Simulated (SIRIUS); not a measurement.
**TaP: equation of state with PBE**

TaP:

```
CELL_PARAMETERS angstrom
3.32030 0.00000 0.00000
-1.66015 2.87547 0.00000
0.00000 0.00000 3.31201
ATOMIC_POSITIONS crystal
Ta 0.66667 0.33333 0.00000
P 0.00000 0.00000 0.50000
```

Measurements of this composition are mostly on another form, of space group No. 109.

```yaml
Program: SIRIUS 7.12.0
Task: equation of state
Functional: PBE
Potentials_or_basis: all-electron FP-LAPW
Cutoff: 188 eV
Basis: apw+lo standard
k_mesh: 9 × 9 × 8
Occupations: fermi-dirac, width 0.05 eV
Spin: no spin polarisation
Muffin_tin_radii: P 2.14, Ta 2.47 bohr
Basis_cutoff_gk_cutoff: 3.72 1/bohr
Cutoff_of_density_and_potential_pw_cutoff: 20 1/bohr
lmax_of_the_basis: 11
lmax_of_density_and_potential: 8
Valence_relativity: iora
Core_states: P 1s, Ta 1s2s2p3s3p3d4s4p4d
Local_orbitals_radial_functions: P 12, Ta 17
Smallest_sphere_radius_times_basis_cutoff: 7.96
```

| Quantity | Value |
| --- | --- |
| Equilibrium volume | 15.94 Å³/atom |
| Bulk modulus at fixed shape and positions | 204 GPa |
| Pressure derivative of the bulk modulus | 4.2 (rough: it moves with the points fitted) |

Energy against volume, from the lowest point:
| volume (Å³/atom) | energy (meV/atom) |
| --- | --- |
| 14.862 | 51.52 |
| 15.178 | 24.54 |
| 15.494 | 7.52 |
| 15.811 | 0.00 |
| 16.127 | 0.81 |
| 16.443 | 9.16 |
| 16.759 | 24.17 |

All runs of the series together: 9.9 min on 1 thread of Arm Neoverse V1 (shared host).

Caveat: the cell was scaled at fixed shape and fractional positions, which overstates the stiffness of a crystal with free parameters, most of all of layers and chains. Spin-orbit coupling is left out, which matters for the levels of Ta.
